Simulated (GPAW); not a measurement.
InRh:

```
In Rh
1.0
     3.19600    0.00000    0.00000
     0.00000    3.19600    0.00000
     0.00000    0.00000    3.19600
In Rh
1 1
Direct
  0.50000 0.50000 0.50000
  0.00000 0.00000 0.00000
```

```yaml
Program: GPAW 26.7.0
Task: relaxation of cell and atoms
Functional: PBEsol
Dispersion: D3
Potentials_or_basis: PAW data sets generated in the run's folder for this functional
Cutoff: 600 eV
Basis: pw
k_mesh: 8 × 8 × 8
Occupations: fermi-dirac, width 0.05 eV
Spin: no spin polarisation
```

At the start: pressure -4.1 GPa; volume 16.32 Å³/atom.

**Question.** How do energy, volume and symmetry change on relaxing?

**Answer.** Over 3 steps the energy falls by 5.1 meV/atom and the volume is 15.92 Å³/atom (-2.5 %); space group Pm-3m (No. 221, to 0.05 Å).

The path:
```csv
step,energy change (eV),largest force (eV/Å),pressure (GPa),volume (Å³)
1,0.0000,0.0000,-4.08,32.65
2,-0.0060,0.0000,-2.64,32.36
3,-0.0102,0.0000,0.11,31.84
```

Final structure:
```
CELL_PARAMETERS angstrom
3.16966 0.00000 0.00000
0.00000 3.16966 0.00000
0.00000 0.00000 3.16966
ATOMIC_POSITIONS crystal
In 0.50000 0.50000 0.50000
Rh 0.00000 0.00000 0.00000
```

Caveat: the real-space grid changes only in steps as the cell moves; pairwise dispersion overbinds metals, which lowers pressure and volume.

Cost: the PBEsol+D3 cell relaxation behind this (2 atoms in its input) took 56 s of wall time on one thread of Arm Neoverse V1. The host was shared, so the time is rough.
